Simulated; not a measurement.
## CoReO₄: which magnetic state is lowest?

Method: DFT PBE+U, scalar-relativistic, plane waves, PAW.

```
Co Re O
1.0
     3.17344   -3.32669    0.00000
     3.17344    3.32669    0.00000
     0.00000    0.00000    2.86867
Co Re O
1 1 4
Direct
  0.00000 0.00000 0.00000
  0.50000 0.50000 0.50000
  0.71010 0.28990 0.00000
  0.20227 0.20227 0.50000
  0.28990 0.71010 0.00000
  0.79773 0.79773 0.50000
```

The plane-wave cutoff is 420 eV, the Γ-centred k-mesh is 8×8×12 and the occupation rule is Gaussian smearing, 0.05 eV. The U_eff on Löwdin-orthogonalised atomic d orbitals is Co 4 eV, the list of starting moments (μB, in atom order) is 4.5 0 0 0 0 0 and the check for lower electronic states after the SCF is on.

All runs keep this geometry, which isn't relaxed for the lowest state (largest force there 2.996 eV/Å, pressure 10.7 GPa) and needn't be a stable compound; relaxing each order would shift the differences by some 22 meV/atom, going by the pressures and a bulk modulus of about 150 GPa. Site moments are spin moments in atom-centred spheres that scale with the neighbour distance. The states are those that the runs reached from these starts; a lower one can exist. No antiferromagnetic start is among these.

**Question.** Starts tried: no spin; large parallel starting moments. Which state comes out lowest, and what are the moments?

**Answer.** Of the states reached here, with no antiferromagnetic start among them, the lowest is ferromagnetic, reached from the start “large parallel starting moments”, with site moments (μB) Co +2.31.

```json
{"start": "no spin", "ends": "non-magnetic", "energy above lowest (meV/atom)": "11.4", "site moments (μB)": "none over 0.05", "gap on mesh (eV)": "metal", "P (GPa)": "-2.9"}
{"start": "large parallel starting moments", "ends": "ferromagnetic", "energy above lowest (meV/atom)": "0.00", "site moments (μB)": "Co +2.31", "gap on mesh (eV)": "metal", "P (GPa)": "10.7"}
```

Cost: 2 runs of about 2.9 core-minutes in all, on Intel Xeon Platinum 8581C (Emerald Rapids) (shared hosts).